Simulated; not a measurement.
## A plane-wave run on ScAlCO

Input file of the program:

```yaml
crystal:
  lattice:
    - [1.624585, 2.813858, 0.0]
    - [-1.624585, 2.813858, 0.0]
    - [0.0, -1.875905, 10.005629]
  atoms:
    - { symbol: Sc, position: [0.0, 0.0, 0.0] }
    - { symbol: Sc, position: [0.5, 0.5, 0.5] }
    - { symbol: Al, position: [0.73919, 0.73919, 0.21757] }
    - { symbol: Al, position: [0.26081, 0.26081, 0.78243] }
    - { symbol: O, position: [0.19972, 0.19972, 0.59916] }
    - { symbol: O, position: [0.80028, 0.80028, 0.40084] }
    - { symbol: C, position: [0.61816, 0.61816, 0.85448] }
    - { symbol: C, position: [0.38184, 0.38184, 0.14552] }
  symmetry: { tolerance: 0.0003 }
kpoints:
  mp_grid: { grid: [8, 8, 8], shift: [0, 0, 0] }
  band_path:
    path:
      - [0.0, 0.0, 0.0]
      - [0.0, 0.0, 0.5]
      - [0.32747488, -0.32747488, 0.5]
      - [0.32747488, -0.34505023, 0.17252512]
      - [0.5, 0.0, 0.0]
      - [0.0, 0.0, 0.0]
      - [0.33626256, -0.33626256, 0.0]
      - [0.32747488, -0.33626256, 0.33626256]
      - [0.0, -0.5, 0.5]
      - [0.0, 0.0, 0.0]
    npoints: 6
magnetization:
  spin_polarized: false
scf:
  occupations: { method: gaussian, width: 0.0311 }
  lower_state_search: "off"
  max_iter: 200
hamiltonian:
  pseudopotentials: { kind: paw }
  xc: r2scan
basis:
  ecutwfc: 500
  fft_grid_basis: typed
output:
  forces: true
  stress: true
  eigenvalues: true
  populations: true
  elf: true
  write_potential: true
  volumetric_format: npy
  dos:
    e_range: [-12, 8]
    de: 0.05
    projected: { site_lists: { Al: [Al], C: [C], O: [O], Sc: [Sc] } }
checkpoint:
  read: saved_state
```

The run starts from an earlier solution of this cell. 

Parts of the output:

```
SCF iter   1: F=-7012.6478 eV  Δρ=6.58e-4  dr2=2.44e-4  dr2_τ=7.71e-3
SCF iter   2: F=-7012.6484 eV  Δρ=3.39e-4  dr2=3.33e-5  dr2_τ=3.57e-5
SCF iter   3: F=-7012.6484 eV  Δρ=1.28e-4  dr2=7.23e-6  dr2_τ=3.76e-6
SCF iter   4: F=-7012.6484 eV  Δρ=3.78e-5  dr2=1.15e-6  dr2_τ=2.13e-7
SCF iter   5: F=-7012.6484 eV  Δρ=1.47e-5  dr2=8.89e-8  dr2_τ=5.55e-8
Free energy (F): -7012.6484 eV
Harris-Foulkes:  -7012.6484 eV  (|F-HF|=1.99e-7)
Internal energy: -7012.6484 eV  (E = F + TS)
E sigma→0 (E₀):  -7012.6484 eV
Fermi energy:    11.1783 eV
--- Per-component energies (eV) ---
  E_band       = -281.1302
  E_kinetic    = 1116.2191
  E_local      = -2873.0869  (includes V_loc(G=0)·N_el)
  E_nonlocal   = 322.0079
  E_hartree    = 1073.2281
  E_xc         = -525.3920
  E_vxc        = -700.9662  (∫ρ·V_xc dr)
  E_paw        = -3394.1962  (= ΣΔE_a)
  E_vpaw       = -333.6634  (= ΣTr[D̂ρ^β])
  E_aug_tail   = 0.0021  (compensation charges beyond the density's cutoff)
  E_vtau       = 41.9048  (kinetic-family band-sum trace: ∫τ·v_τ [+ j·A + Jᵃ·Aᵃ] dr)
  E_ewald      = -2730.7199
  E_core_change = -0.7106  (= ΣΔE_core)
  E_smearing   =  0.0000  (= −TS)
--- Forces (eV/Å), atoms counted from 1 ---
  atom   1  Sc     0.0000     0.0000     0.0000
  atom   2  Sc     0.0000     0.0000     0.0000
  atom   3  Al     0.0000     0.0000    -0.0690
  atom   4  Al     0.0000     0.0000     0.0690
  atom   5  O      0.0000     0.0000     0.0897
  atom   6  O      0.0000     0.0000    -0.0897
  atom   7  C      0.0000     0.0000    -0.0488
  atom   8  C      0.0000     0.0000     0.0488
--- Stress (GPa, compression-positive) ---
        3.2339       0.0000       0.0000
        0.0000       3.2339       0.0000
        0.0000       0.0000       1.9489
  P = ⅓ Tr σ = 2.8056 GPa (28.056 kbar)
--- Löwdin populations: 8 sites ---
  site symbol       q [e]
     0     Sc     10.0126
     1     Sc      9.6662
     2     Al      2.1271
     3     Al      2.1271
     4      O      6.7881
     5      O      6.7881
     6      C      5.1214
     7      C      5.1214
  spilling = 0.0052 (of n_electrons = 48.0000)
```

Origin: a database entry at a rescaled volume.

The run behind this (8 atoms in its input) needed 31 s of wall time on one thread (processor not recorded). The program was a development build.
